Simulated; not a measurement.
# CrAgO2: the effect of functional

CrAgO2:

```
Ag Cr O
1.0
     1.50238    0.86740    6.21086
    -1.50238    0.86740    6.21086
     0.00000   -1.73480    6.21086
Ag Cr O
1 1 2
Direct
  0.00000 0.00000 0.00000
  0.50000 0.50000 0.50000
  0.88810 0.88810 0.88810
  0.11190 0.11190 0.11190
```

The cell isn't the ideal one: volume scaled by 1.02.

Alike in all runs:

- Program: an electronic-structure code
- Task: single point
- Potentials or basis: all-electron LAPW, scalar-relativistic
- Basis error allowed: 0.002 eV/atom
- k mesh: 10 × 10 × 10
- Occupations: fermi-dirac, width 0.05 eV
- Spin: collinear spin, ferromagnetic start
- Starting moments: [0.0, 3.0, 0.0, 0.0] μB

```tsv
functional	cutoff	gap on the mesh (eV)	pressure (GPa)	largest force (eV/Å)
LDA	367 eV (chosen from the basis error)	0.34	-12.5	0.83
PBEsol	368 eV (chosen from the basis error)	?	?	?
r2SCAN	368 eV (chosen from the basis error)	1.46	-3.2	0.65
```

Question: What does the run with functional PBEsol give?

Answer: gap on the mesh 0.50 eV; pressure -6.5 GPa; largest force 0.74 eV/Å.

Caveats: a cell with one magnetic atom can't hold antiferromagnetic order, which such compounds often take.

A k mesh can miss the band edges.

Wall time of the runs with 4 atoms in the input: LDA single point, 59 s; PBEsol single point, 60 s; r2SCAN single point, 77 s. They ran on 4 threads of Intel Xeon at 2.7 GHz. The times give a sense of scale, and aren't a controlled comparison. The hosts were shared, so the times are rough. The program was a development build.
